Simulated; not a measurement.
The system is VRu.

```
Ru V
1.0
     2.99000    0.00000    0.00000
     0.00000    2.99000    0.00000
     0.00000    0.00000    2.99000
Ru V
1 1
Cartesian
  0.0000 0.0000 0.0000
  1.4950 1.4950 1.4950
```

Base run:

- Program: an electronic-structure code
- Functional: PBEsol
- Potentials or basis: all-electron LAPW, scalar-relativistic
- Cutoff: 280 eV (chosen from the basis error)
- Basis error allowed: 0.001 eV/atom
- k mesh: 9 × 9 × 9
- Occupations: fermi-dirac, width 0.05 eV
- Spin: collinear spin, ferromagnetic start
- Starting moments: [1.0, 2.0] μB

Its results: pressure -4.7 GPa; net moment 0.41 μB per cell; site moments Ru -0.01; V +0.39 μB.

Task: The run is repeated on the same cell with these changes: functional from PBEsol to r2SCAN. What comes out?

Result: Pressure 1.8 GPa; net moment 0.80 μB per cell; site moments Ru -0.21; V +0.96 μB.

Caveats: the starting moments weren't kept (some runs).

Wall-clock times with 2 atoms in the input: PBEsol single point, 17 s; r2SCAN band structure, 47 s. They ran on 2 threads of Arm Neoverse V1. This isn't a like-for-like benchmark. The hosts were shared, so the times are rough. The program was a development build.
